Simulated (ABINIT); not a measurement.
The system is SiC (Moissanite 3C).

```
Si C
1.0
     0.00000    2.17900    2.17900
     2.17900    0.00000    2.17900
     2.17900    2.17900    0.00000
Si C
1 1
Direct
  0.00000 0.00000 0.00000
  0.75000 0.75000 0.75000
```

Base run:

- Program: ABINIT 10.8.3 (patched build)
- Functional: PW91
- Potentials or basis: JTH PAW PBE v2.0
- Cutoff: 626 eV
- k mesh: 10 × 10 × 10
- Occupations: fermi-dirac, width 0.05 eV
- Spin: no spin polarisation

Its results: band gap on the k mesh 1.40 eV, indirect (least direct gap 4.61 eV); pressure 2.5 GPa.

Question: The run is repeated on the same cell with these changes: functional from PW91 to PBEsol. What comes out?

Answer: Band gap on the k mesh 1.24 eV, indirect (least direct gap 4.47 eV); pressure -0.6 GPa.

PBEsol binds more tightly than PW91, so the same cell stands under less pressure.

Caveats: the PAW data sets were made with another functional, which shifts forces and pressure a little.

A k mesh can miss the band edges.

Wall-clock times with 2 atoms in the input: PW91 single point, 12 s; PBEsol single point, 12 s. They ran on one thread of Arm Neoverse V2. Launch command: `abinit run.abi > log 2>&1`. Each time covers all that its run computed. The hosts were shared, so the times are rough.
